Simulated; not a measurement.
## Tuning gaps by epitaxial strain

Plane-wave DFT, r2SCAN, scalar-relativistic PAW potentials, cutoff 500 eV, no spin-orbit coupling; no spin polarisation. Equal strain along a and b of the conventional cell, c and the atoms relaxed; gaps sought over the whole zone. A star marks a structure that wasn't matched here to a measured phase, so it may never have been made and needn't be stable; unstarred phases aren't always the most stable ones.

| crystal | strain: gap (eV) |
| --- | --- |
| SnO₂ (P4_2/mnm) | -6.0 %: 2.406; -4.0 %: 2.196; -2.0 %: 1.980; +0.0 %: 1.768; +2.0 %: 1.577; +4.0 %: 1.424; +6.0 %: 1.321 |
| ZrO₂ (I4_1/amd)* | -4.5 %: 5.002; -3.0 %: 4.853; -1.5 %: 4.695; +0.0 %: 4.494; +1.5 %: 4.299; +3.0 %: 4.114; +4.5 %: 3.946 |
| AlN (P6_3mc) | -4.5 %: 5.313; -3.0 %: 5.296; -1.5 %: 5.201; +0.0 %: 4.880; +1.5 %: 4.560; +3.0 %: 4.248; +4.5 %: 3.950 |
| SiC (P6_3mc) | -6.0 %: 1.720; -4.0 %: 2.089; -2.0 %: 2.397; +0.0 %: 2.652; +2.0 %: 2.783; +4.0 %: 2.594; +6.0 %: 2.314 |

Question: What are the slopes on either side of zero strain, and why can they differ?

Answer: SnO₂ (P4_2/mnm) -106 and -96; ZrO₂ (I4_1/amd)* -134 and -130; AlN (P6_3mc) -214 and -213; SiC (P6_3mc) +128 and +66 meV per % (over the first step on the compressive side, then on the tensile side; a positive slope means the gap grows as the plane is stretched). The slope drops from the first side to the second in SiC (P6_3mc). The gap is the smallest distance between any valence top and conduction valley, so its slope drops where another pair takes over. In SiC (P6_3mc) the strain keeps the symmetry, so nothing splits at zero; most likely two bands or valleys cross within a step of it. Relaxations kept the strained cell's symmetry, so distortions at large strain weren't sought, and coherent films seldom hold more than 2 to 3 %. The slope of one pair of band edges is as a rule more reliable than the Kohn–Sham gap, while the strain at which pairs cross shifts with the functional.

Cost: about 38 core-minutes for the runs cited, on Intel Xeon Processor @ 2.50GHz (Skylake/Cascade Lake), Arm Neoverse V1 (shared hosts).